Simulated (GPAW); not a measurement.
# Al2O3 in GPAW: the effect of kernel

The system is Al2O3.

```
CELL_PARAMETERS angstrom
2.88432 0.00000 0.00000
-1.44216 2.49790 0.00000
0.00000 0.00000 9.33675
ATOMIC_POSITIONS crystal
Al 0.00165 0.99416 0.15147
Al 0.00165 0.99416 0.85148
O 0.33223 0.67056 0.22133
O 0.66556 0.33723 0.99902
O 0.33223 0.67056 0.77670
```

The cell comes from a database or a generator and needn't be the stable form of this composition.

The cell isn't the ideal one: all O atoms moved 0.04 Å in one direction.

Alike in all runs:

| Quantity | Value |
| --- | --- |
| Program | GPAW 26.7.0 |
| Task | dielectric tensor |
| Functional | PBE |
| Potentials or basis | GPAW PAW data sets (gpaw-data 1.2.1) |
| Cutoff | 600 eV |
| Basis | pw |
| k mesh | 9 × 9 × 3 |
| Occupations | fermi-dirac, width 0.001 eV |
| Spin | no spin polarisation |

Task: One run gave: dielectric constant 2.94 mean. Which kernel did it use?
A. LR0.1
B. Bootstrap
C. ALDA
D. RPA

Result: B.

```tsv
kernel	dielectric constant (mean)
RPA	2.34
ALDA	2.43
Bootstrap	2.94
LR0.1	2.36
```

Caveats: the long-wavelength limit can be off by a per cent or two.

Timing: 4 timed runs behind this (inputs of 5 atoms) took 6.7 to 7.3 min of wall time each, on one thread of Arm Neoverse V1. The hosts were shared with other jobs.
